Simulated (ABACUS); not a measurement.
SnS:

```
CELL_PARAMETERS angstrom
11.20000 0.00000 0.00000
0.00000 3.98700 0.00000
0.00000 0.00000 4.33400
ATOMIC_POSITIONS crystal
Sn 0.88060 0.75000 0.88020
Sn 0.61940 0.25000 0.38020
Sn 0.38060 0.75000 0.61980
Sn 0.11940 0.25000 0.11980
S 0.14920 0.75000 0.52070
S 0.35080 0.25000 0.02070
S 0.64920 0.75000 0.97930
S 0.85080 0.25000 0.47930
```

```yaml
Program: ABACUS 3.10.1
Task: single point
Functional: PBE
Potentials_or_basis: PseudoDojo NC SR 0.4.1 PBE standard
Cutoff: 993 eV
Density_cutoff: 3973 eV
Basis: plane waves
k_mesh: 3 × 7 × 6
Occupations: fermi-dirac, width 0.05 eV
Spin: no spin polarisation
```

On this cell: pressure 2.5 GPa; largest force 0.165 eV/Å; band gap on the k mesh 0.94 eV, indirect (least direct gap 1.00 eV).

The same run follows on a disturbed copy (atoms moved at random, drawn with an rms of 0.05 Å):

```xyz
8
Lattice="11.2000 0.0000 0.0000 0.0000 3.9870 0.0000 0.0000 0.0000 4.3340" Properties=species:S:1:pos:R:3 pbc="T T T"
Sn    9.8261    2.9920    3.7861
Sn    6.9326    1.0199    1.6405
Sn    4.2721    2.9746    2.7168
Sn    1.3431    1.0058    0.4986
S     1.7082    2.9579    2.2830
S     3.8696    0.9769    0.0696
S     7.2546    2.9502    4.1932
S     9.5897    1.0391    2.0838
```

Task: What does the disturbed cell give?

Result: The energy moves by +8.4 meV/atom; pressure 2.8 GPa; largest force 0.645 eV/Å; band gap on the k mesh 0.88 eV, indirect (least direct gap 1.01 eV).

Forces on the atoms (eV/Å):
```
Sn   0.410  0.114  0.295
Sn   0.093 -0.121  0.017
Sn   0.118  0.002 -0.240
Sn  -0.494 -0.077  0.078
S   -0.230  0.109 -0.105
S    0.605 -0.012  0.223
S   -0.243  0.201  0.068
S   -0.258 -0.216 -0.336
```

Stress tensor (GPa, compression positive):
```
 3.33 -0.05 -0.14
-0.05  2.60  0.15
-0.14  0.15  2.42
```

Caveats: there are fewer bands than atomic start orbitals, so a level may be missed at k points of high symmetry; spin-orbit coupling is left out, which moves the levels of the heavy elements; an odd mesh through Γ misses points on the zone boundary, where band edges often lie.

Of two timed runs behind this (PBE single point; inputs of 8 atoms), the shorter took 54 s of wall time and the longer 1.7 min, on 4 MPI ranks of AMD EPYC 9R45 (Zen 5). Launch command: `OMP_NUM_THREADS=1 mpirun -np 4 abacus > log`. The hosts were shared with other jobs.
